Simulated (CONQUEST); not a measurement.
# ZnSe (Stilleite) (F-43m) in CONQUEST: further runs

The runs below take ZnSe (Stilleite) through single point, with PBE.

All numbers are computed with CONQUEST 1.3; they aren't measurements. Logs are shortened: lines on timing, memory, paths and dates and some standing lists are left out, and cuts for length are marked.

**What was measured.**

“Alloy Disordering Effects on the Thermal Conductivity and Energy Gap Temperature Dependence of Cd1−xZnxSe Ternary Crystals Grown by the Bridgman Method”, 2023, pmc:10253836 reports, for a bulk crystal of ZnSe at 300 K: band gap 2.695 ± 0.003 eV (an exciton energy, a little under the gap).

The results are compared with them further down.

### Step 1. The crystal as given

It takes space group F-43m (No. 216, cubic). The conventional cell has a = 5.668 Å, b = 5.668 Å, c = 5.668 Å, α = 90.00°, β = 90.00°, γ = 90.00°. Se (site symmetry -43m) has 4 Zn at 2.45 Å as nearest neighbours. Zn (site symmetry -43m) is surrounded by 4 Se at 2.45 Å.

### Step 2. Single point, PBE

Input file Conquest_input:

```
IO.Title ZnSe
IO.Coordinates coords.dat
IO.FractionalAtomicCoords T
IO.Iprint 2
IO.Iprint_init 1
General.NumberOfSpecies 2
General.PseudopotentialType hamann
AtomMove.TypeOfRun static
AtomMove.FullStress T
Grid.GridCutoff 120
DM.SolutionMethod diagon
Diag.MPMesh T
Diag.GammaCentred T
Diag.MPMeshX 2
Diag.MPMeshY 2
Diag.MPMeshZ 1
Diag.kT 0.00183747
minE.SCTolerance 1e-6
SC.MaxIters 100
IO.AtomChargeOutput T
%block ChemicalSpeciesLabel
1 78.960 Se
2 65.390 Zn
%endblock
```

Input file coords.dat:

```
    7.5732633803     0.0000000000     0.0000000000
    0.0000000000     7.5732633803     0.0000000000
    0.0000000000     0.0000000000    10.7102117839
4
  0.0000000000   0.5000000000   0.2500000000 1 T T T
  0.5000000000   0.0000000000   0.7500000000 1 T T T
  0.0000000000   0.0000000000   0.0000000000 2 T T T
  0.5000000000   0.5000000000   0.5000000000 2 T T T
```

Potentials or basis: PseudoDojo NC PBE, SZP, grid cutoff 120 Ha.

Launch:

```
> Conquest
```

Standard output:

```text
Simulation cell dimensions:     7.5733 a0 x     7.5733 a0 x    10.7102 a0

      Atomic coordinates (a0)
         Atom         X         Y         Z  Species
            1    0.0000    3.7866    2.6776        1
            2    3.7866    0.0000    8.0327        1
            3    0.0000    0.0000    0.0000        2
            4    3.7866    3.7866    5.3551        2

         Monkhorst-Pack mesh:   2 x   2 x   1 gamma-centred
        This calculation includes non-local pseudopotentials,
         with a maximum core radius of      6.36632333

    Job title: ZnSe
    Job to be run: static calculation

[... 5 lines left out ...]
      Using Fermi-Dirac smearing

    Integration grid size:     40 x   40 x   60

    Integration grid spacing:  0.189 a0 x 0.189 a0 x 0.179 a0

    Number of species:  2
    --------------------------------------------------------
    |   #  mass (au)  Charge (e)  SF Rad (a0)  NSF  Label  |
    --------------------------------------------------------
    |   1     78.960      16.000        6.627   14  Se     |
    |   2     65.390      20.000        6.627   13  Zn     |
    --------------------------------------------------------
          SCF tolerance:                 0.00000100
          SCF iterations:               100

    The functional used will be GGA PBE96

           radial cut-off to be used is taken to be max PAO cut-off radius for this species:    6.366323

           greatest ang. mom. for making density from PAOs:  2

           radial cut-off to be used is taken to be max PAO cut-off radius for this species:    6.252882

           greatest ang. mom. for making density from PAOs:  2
    Minimum blocs/proc is     1500. Maximum blocs/proc is     1500
    set_atom_dens: In set_atomic_density, electrons :      72.000000000000
 matrix_size & matrix_size_padH =           54          54

    Screened ion int: energy:    -545.161706006287 Ha

    new_SC_potl: Starting.  Tolerance:  0.10000E-05

    PulayMixSC: Starting Pulay mixing, A_up =  0.500 A_dn =  0.500
    PulayMixSC: Spin non-polarised calculation.
          Harris-Foulkes Energy            :      -660.579671408329773 Ha
          (TS=0 as O(N) or entropic contribution is negligible)
          DFT Total Energy                 :      -660.507557799774759 Ha
          Total number of electrons        :        71.999999999999673
    PulayMixSC: Pulay iteration     1 residual:              0.15123E-02
          Harris-Foulkes Energy            :      -660.541340973555634 Ha
          (TS=0 as O(N) or entropic contribution is negligible)
          DFT Total Energy                 :      -660.540093382336636 Ha
          Total number of electrons        :        72.000015695561615
    PulayMixSC: Pulay iteration     2 residual:              0.47045E-03
          Harris-Foulkes Energy            :      -660.540442031595148 Ha
          (TS=0 as O(N) or entropic contribution is negligible)
          DFT Total Energy                 :      -660.540336453066857 Ha
          Total number of electrons        :        72.000025392307052
    PulayMixSC: Pulay iteration     3 residual:              0.20151E-03
          Harris-Foulkes Energy            :      -660.540362695467252 Ha
          (TS=0 as O(N) or entropic contribution is negligible)
          DFT Total Energy                 :      -660.540357062615612 Ha
          Total number of electrons        :        72.000032251505758
    PulayMixSC: Pulay iteration     4 residual:              0.23152E-04
          Harris-Foulkes Energy            :      -660.540358364595932 Ha
          (TS=0 as O(N) or entropic contribution is negligible)
          DFT Total Energy                 :      -660.540358341990327 Ha
          Total number of electrons        :        72.000032414937778
    PulayMixSC: Pulay iteration     5 residual:              0.19573E-05
          Harris-Foulkes Energy            :      -660.540358348916470 Ha
          (TS=0 as O(N) or entropic contribution is negligible)
          DFT Total Energy                 :      -660.540358343693811 Ha
          Total number of electrons        :        72.000032428368471
    PulayMixSC: Pulay iteration     6 residual:              0.58488E-06
    PulayMixSC: Reached SCF tolerance of  0.58488E-06 after      6 iterations
      | Number of electrons      =        72.000032
      |* band energy as 2Tr[K.H] =      -109.573762309309686 Ha
      |  screened ion-ion energy =      -545.161706006286636 Ha
      |  Ha correction           =         2.908884867730729 Ha
      |  XC correction           =        -8.713780571728467 Ha
      |* Harris-Foulkes energy   =      -660.540358348916470 Ha
      |* DFT total energy        =      -660.540358343693811 Ha
      |  estimated accuracy      =        -0.000000005222660 Ha

    force: Forces on atoms (Ha/a0)
    force:  Atom   X              Y              Z
    force:     1   0.0000000000  -0.0000000000   0.0000000000
    force:     2  -0.0000000000   0.0000000000   0.0000000000
    force:     3  -0.0000000000   0.0000000000   0.0000000000
    force:     4  -0.0000000000  -0.0000000000  -0.0000000000

    force: Maximum force :        0.00000000(Ha/a0) on atom         4 in z direction
    force: Force Residual:        0.00000000 Ha/a0
    force: Total stress:         -7.55273112     0.00000000     0.00000000 GPa
                             0.00000000    -7.55273112     0.00000000
                             0.00000000     0.00000000    -7.71855059
    force: Average pressure:      7.60800427 GPa

    force: Finished force
    get_E_and_F: Change in energy during last step of electronic optimisation:  0.15679E-07

    BIBLIOGRAPHY: Please consider citing the following references in the conquest.bib file

    CONQUEST:         Bowler2002pt, Miyazaki2004, Nakata2020
    Basis:            Bowler2019
    DM:               Bowler:2006xr
    Pseudopotentials: Hamann2013, Bowler2019
    XC functional:    Perdew1996
```

Wall time 32 s (1 thread of Intel Xeon Platinum 8259CL at 2.50GHz (Skylake/Cascade Lake), shared host); peak memory 0.43 GiB.

These settings aren't checked as converged: the numbers below hold their error.

Results:

```yaml
Free_energy: -17974.2188 eV
Pressure: 7.6 GPa
Band_gap_on_the_k_mesh: 1.58 eV
Mulliken_charges: Se -0.40; Zn +0.40 e
```

Caveat: the k mesh is coarse (spacing up to 1.11 Å⁻¹), so the values aren't converged; the atomic basis is small; Mulliken charges move with the basis; the box holds several primitive cells, so bands are folded and the points are those of the box's own zone; the basis of atomic orbitals isn't converged, which shifts pressures, moduli and gaps; the run breaks the cell's symmetry a little.

### Step 3. Single point, PBE

Changes to Conquest_input since step 2:

```diff
@@ -15,3 +15,3 @@
 Diag.MPMeshY 2
-Diag.MPMeshZ 1
+Diag.MPMeshZ 2
 Diag.kT 0.00183747
```

coords.dat is that of step 2.

Potentials or basis: PseudoDojo NC PBE, SZP, grid cutoff 120 Ha.

Launch:

```
> Conquest
```

Standard output:

```text
Simulation cell dimensions:     7.5733 a0 x     7.5733 a0 x    10.7102 a0

      Atomic coordinates (a0)
         Atom         X         Y         Z  Species
            1    0.0000    3.7866    2.6776        1
            2    3.7866    0.0000    8.0327        1
            3    0.0000    0.0000    0.0000        2
            4    3.7866    3.7866    5.3551        2

         Monkhorst-Pack mesh:   2 x   2 x   2 gamma-centred
        This calculation includes non-local pseudopotentials,
         with a maximum core radius of      6.36632333

    Job title: ZnSe
    Job to be run: static calculation

[... 5 lines left out ...]
      Using Fermi-Dirac smearing

    Integration grid size:     40 x   40 x   60

    Integration grid spacing:  0.189 a0 x 0.189 a0 x 0.179 a0

    Number of species:  2
    --------------------------------------------------------
    |   #  mass (au)  Charge (e)  SF Rad (a0)  NSF  Label  |
    --------------------------------------------------------
    |   1     78.960      16.000        6.627   14  Se     |
    |   2     65.390      20.000        6.627   13  Zn     |
    --------------------------------------------------------
          SCF tolerance:                 0.00000100
          SCF iterations:               100

    The functional used will be GGA PBE96

           radial cut-off to be used is taken to be max PAO cut-off radius for this species:    6.366323

           greatest ang. mom. for making density from PAOs:  2

           radial cut-off to be used is taken to be max PAO cut-off radius for this species:    6.252882

           greatest ang. mom. for making density from PAOs:  2
    Minimum blocs/proc is     1500. Maximum blocs/proc is     1500
    set_atom_dens: In set_atomic_density, electrons :      72.000000000000
 matrix_size & matrix_size_padH =           54          54

    Screened ion int: energy:    -545.161706006287 Ha

    new_SC_potl: Starting.  Tolerance:  0.10000E-05

    PulayMixSC: Starting Pulay mixing, A_up =  0.500 A_dn =  0.500
    PulayMixSC: Spin non-polarised calculation.
          Harris-Foulkes Energy            :      -660.581501102293714 Ha
          (TS=0 as O(N) or entropic contribution is negligible)
          DFT Total Energy                 :      -660.511020906920066 Ha
          Total number of electrons        :        71.999999999999673
    PulayMixSC: Pulay iteration     1 residual:              0.15021E-02
          Harris-Foulkes Energy            :      -660.543919881242118 Ha
          (TS=0 as O(N) or entropic contribution is negligible)
          DFT Total Energy                 :      -660.542611455062342 Ha
          Total number of electrons        :        72.000017350827662
    PulayMixSC: Pulay iteration     2 residual:              0.47087E-03
          Harris-Foulkes Energy            :      -660.542973028413599 Ha
          (TS=0 as O(N) or entropic contribution is negligible)
          DFT Total Energy                 :      -660.542863222989695 Ha
          Total number of electrons        :        72.000027951768246
    PulayMixSC: Pulay iteration     3 residual:              0.20009E-03
          Harris-Foulkes Energy            :      -660.542889810980682 Ha
          (TS=0 as O(N) or entropic contribution is negligible)
          DFT Total Energy                 :      -660.542884054434808 Ha
          Total number of electrons        :        72.000035356626356
    PulayMixSC: Pulay iteration     4 residual:              0.23620E-04
          Harris-Foulkes Energy            :      -660.542885381149858 Ha
          (TS=0 as O(N) or entropic contribution is negligible)
          DFT Total Energy                 :      -660.542885359354500 Ha
          Total number of electrons        :        72.000035560439429
    PulayMixSC: Pulay iteration     5 residual:              0.19447E-05
          Harris-Foulkes Energy            :      -660.542885365365692 Ha
          (TS=0 as O(N) or entropic contribution is negligible)
          DFT Total Energy                 :      -660.542885360976925 Ha
          Total number of electrons        :        72.000035573358758
    PulayMixSC: Pulay iteration     6 residual:              0.51720E-06
    PulayMixSC: Reached SCF tolerance of  0.51720E-06 after      6 iterations
      | Number of electrons      =        72.000036
      |* band energy as 2Tr[K.H] =      -109.581035595569077 Ha
      |  screened ion-ion energy =      -545.161706006286636 Ha
      |  Ha correction           =         2.913623485201854 Ha
      |  XC correction           =        -8.713775358406235 Ha
      |* Harris-Foulkes energy   =      -660.542885365365692 Ha
      |* DFT total energy        =      -660.542885360976925 Ha
      |  estimated accuracy      =        -0.000000004388767 Ha

    force: Forces on atoms (Ha/a0)
    force:  Atom   X              Y              Z
    force:     1   0.0000000000  -0.0000000000   0.0000000000
    force:     2  -0.0000000000   0.0000000000  -0.0000000000
    force:     3  -0.0000000000   0.0000000000   0.0000000000
    force:     4  -0.0000000000  -0.0000000000   0.0000000000

    force: Maximum force :        0.00000000(Ha/a0) on atom         3 in z direction
    force: Force Residual:        0.00000000 Ha/a0
    force: Total stress:         -9.09244055     0.00000000     0.00000000 GPa
                             0.00000000    -9.09244055     0.00000000
                             0.00000000     0.00000000    -4.51525064
    force: Average pressure:      7.56671058 GPa

    force: Finished force
    get_E_and_F: Change in energy during last step of electronic optimisation:  0.15784E-07

    BIBLIOGRAPHY: Please consider citing the following references in the conquest.bib file

    CONQUEST:         Bowler2002pt, Miyazaki2004, Nakata2020
    Basis:            Bowler2019
    DM:               Bowler:2006xr
    Pseudopotentials: Hamann2013, Bowler2019
    XC functional:    Perdew1996
```

Wall time 32 s (1 thread of Intel Xeon Platinum 8259CL at 2.50GHz (Skylake/Cascade Lake), shared host); peak memory 0.43 GiB.

The run converged, but some of its settings lie outside the range that counts as converged, so its numbers aren't taken as properties of the crystal.

What came out:

- Free energy: -17974.2876 eV
- Pressure: 7.6 GPa
- Band gap on the k mesh: 1.57 eV
- Mulliken charges: Se -0.39; Zn +0.39 e

Caveat: the k mesh is coarse (spacing up to 0.78 Å⁻¹), so the values aren't converged; the atomic basis is small; the result breaks the symmetry of the cell; Mulliken charges move with the basis; the basis of atomic orbitals isn't converged, which shifts pressures, moduli and gaps; the run breaks the cell's symmetry a little.

(Part 1 of 2 ends here.)
